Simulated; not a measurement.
# Formation energy of InTe

Level of theory: DFT, PBE, scalar-relativistic, no spin polarisation; plane waves to 420 eV with PAW datasets, 10×10×10 k-mesh, Gaussian smearing of 0.05 eV; PAW files: the program's generated set soft_2.

The chain of runs began from a cell as deposited in COD, expanded in volume.

The structure is cubic, space group Fm-3m (No. 225). The conventional cell has a = 6.283 Å, b = 6.283 Å, c = 6.283 Å, α = 90.00°, β = 90.00°, γ = 90.00°. In (site symmetry m-3m) has 6 Te at 3.14 Å as nearest neighbours. Around Te (site symmetry m-3m) lie 6 In at 3.14 Å. (Shells end 15 % past the nearest neighbour.)

The elements were computed in their standard states with the same datasets, cutoff and functional. Total energies depend on the potentials used, so only differences within one code and one set of settings carry meaning.

Energy of the relaxed cell (2 atoms, smearing extrapolated to zero): -12578.402 eV. Elements, in eV/atom: In -5597.847, Te -6979.958.

**Question.** What is the formation energy?

**Answer.** [-12578.402 − (1 × -5597.847 + 1 × -6979.958)] / 2 = -0.30 eV/atom, or -29 kJ per mole of atoms.

The value is for 0 K, without zero-point energy. A negative value shows stability against the elements alone, not against other compounds or structures.

With 29 valence electrons in the calculation's cell and no magnetic order, the bands, two electrons each, can't all be full or empty: band theory demands a metal.

Spin–orbit coupling, which matters for such heavy elements, is left out. Spin polarisation wasn't tried. The relaxed cell is 6 % larger in volume than the cell of this structure in the Crystallography Open Database (29.22 Å³/atom, 1965).

Time and hardware: a run of the PBE single point behind this (2 atoms in its input) took 8.8 s on 2 threads of Arm Neoverse V2, with a peak memory of 0.38 GiB. Launch command: `dft run input.yaml --threads 2 --pin off --max-ram 2662MiB --backend cpu --events-out ev --progress --plain --runs-dir out`. The host was shared, and the program was a development build.
